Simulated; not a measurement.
# Lattice dynamics at Γ of RuP2 (Pnnm)

Perturbation theory with PBEsol on the PBEsol cell, ground state and force constants on a 4×4×8 mesh. Calculated for a static, non-magnetic cell.

It is orthorhombic, Pnnm (No. 58); conventional cell a = 5.104 Å, b = 5.869 Å, c = 2.862 Å, 14.28 Å³ an atom. P is surrounded by 1 P at 2.24 Å and 3 Ru at 2.33–2.36 Å; Ru is surrounded by 6 P at 2.33–2.36 Å.

```xyz
6
Lattice="5.1036 0.0000 0.0000 0.0000 5.8688 0.0000 0.0000 0.0000 2.8616" Properties=species:S:1:pos:R:3 pbc="T T T"
P     1.7222    5.1164    1.4308
P     3.3814    0.7524    1.4308
P     0.8296    2.1820    0.0000
P     4.2740    3.6867    0.0000
Ru    2.5518    2.9344    1.4308
Ru    0.0000    0.0000    0.0000
```

Optical modes without the longitudinal term:
```
ω (cm⁻¹)  degeneracy  IR intensity, summed over the level ((D/Å)²/amu)
     191           1                                              0.00
     209           1                                              0.73
     224           1                                              0.83
     231           1                                              0.00
     258           1                                              0.00
     270           1                                              0.00
     274           1                                             55.15
     281           1                                             11.64
     291           1                                             11.72
     371           1                                             34.65
     381           1                                             23.42
     424           1                                              0.00
     444           1                                              0.00
     478           1                                              0.00
     510           1                                              0.00
```

All optical modes at Γ are real, from 191 to 510 cm⁻¹ without the longitudinal term; this says nothing of other wave vectors. The long-range field leaves the highest mode where it is. The program warns that the force constants, and all that is formed from them, aren't settled on this k mesh. Of the real levels 7 are infrared active, the strongest at 274 cm⁻¹.

ε∞: 20.15, 21.73 and 16.21 along x, y and z. With the ions relaxed, ε⁰ is 30.3, 29.8 and 34.5 along x, y and z. Born charges, averaged over directions: P +3.07, Ru -6.14 e.

For comparison, on the r2SCAN cell the mean ε∞ is 17.40 with r2SCAN (ground state on 4×4×8; least gap 0.62 eV), 19.57 with PBE.

The runs are scalar-relativistic, without spin-orbit coupling.

Run times: 8 timed runs behind this took 6.3 s to 2.5 min of wall time each (median 22 s), on 2 threads of AMD EPYC 7R13 (Zen 3). Of these: PBE band structure (6 atoms), 6.3 s; r2SCAN single point (6 atoms), 10 s; PBE relaxation (6 atoms), 11 s; PBEsol relaxation (6 atoms), 16 s; r2SCAN relaxation (6 atoms), 28 s; PBEsol phonon run, 2.1 min. Launch command: `dft run input.yaml --threads 2 --pin off --max-ram 29491MiB --backend cpu --events-out ev --progress --plain --runs-dir out`. This isn't a like-for-like benchmark. The hosts were shared with other jobs. The program was a development build.
